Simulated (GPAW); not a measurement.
**NbRu3 in GPAW: convergence with bands over the usual count**

The system is NbRu3.

```xyz
4
Lattice="3.8851 0.0000 0.0000 0.0000 3.8851 0.0000 0.0000 0.0000 3.8851" Properties=species:S:1:pos:R:3 pbc="T T T"
Ru    1.9426    0.0000    1.9426
Ru    1.9426    1.9426    0.0000
Ru    0.0000    1.9426    1.9426
Nb    0.0000    0.0000    0.0000
```

The cell comes from a database or a generator and needn't be the stable form of this composition.

```yaml
Program: GPAW 26.7.0
Task: convergence study
Functional: PBE
Potentials_or_basis: GPAW PAW data sets (gpaw-data 1.2.1)
Cutoff: 600 eV
Basis: pw
k_mesh: 5 × 5 × 5
Occupations: fermi-dirac, width 0.05 eV
Spin: no spin polarisation
```

These are the settings of the first run; the series varies bands over the usual count, with any setting tied to it.

Hardware: 1 thread of Arm Neoverse V1, with other jobs on the host.

| bands over the usual count | energy less the tightest run, at zero smearing (meV/atom) | SCF cycles | CPU time (s) | peak memory (GiB) |
| --- | --- | --- | --- | --- |
| 0.72 | 0.00 | 11 | 21 | 0.19 |
| 0.8 | 0.00 | 11 | 21 | 0.19 |
| 0.9 | 0.00 | 11 | 25 | 0.19 |
| 1 | 0.00 | 11 | 27 | 0.19 |
| 1.3 | 0.00 | 13 | 39 | 0.2 |
| 1.7 | 0.00 | 13 | 51 | 0.2 |
| 2.5 | 0.00 | 13 | 83 | 0.22 |

Against the tightest run, the energy stays within 1 meV/atom from 0.72 on. The tightest run that finished is the yardstick and may itself not be fully converged.
